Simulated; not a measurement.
Take a crystal in which Se has been replaced by Te on all its sites, with the cell rescaled by a rough guess (in some cases also distorted within its space group) and nothing relaxed:

```
Y Te
1.0
     0.00000    3.01420    3.01420
     3.01420    0.00000    3.01420
     3.01420    3.01420    0.00000
Y Te
1 1
Direct
  0.00000 0.00000 0.00000
  0.50000 0.50000 0.50000
```

Level of theory: DFT PBE, scalar-relativistic, plane waves, PAW.

Cutoff 420 eV; k points 12×12×12 on the computed 2-atom cell (Γ-centred); Gaussian smearing, width 0.10 eV; no spin polarisation.

What pressure does the cell carry?

The pressure is 5.0 GPa (positive in compression), so the cell would expand.

Is it a metal on this mesh?

Yes, a band crosses the Fermi level.

What is its energy against the elements in their standard states?

-1.294 eV/atom at this unrelaxed geometry, with the elements in the same functional.

Spin-orbit coupling is left out, which matters for the bands of heavy elements.

Time and hardware: 3 timed runs behind this (inputs of 2 to 3 atoms) needed 7.2 to 10 s of wall time each, on one thread (processor not recorded). Of these: PBE single point, 9.2 s. The program was a development build.
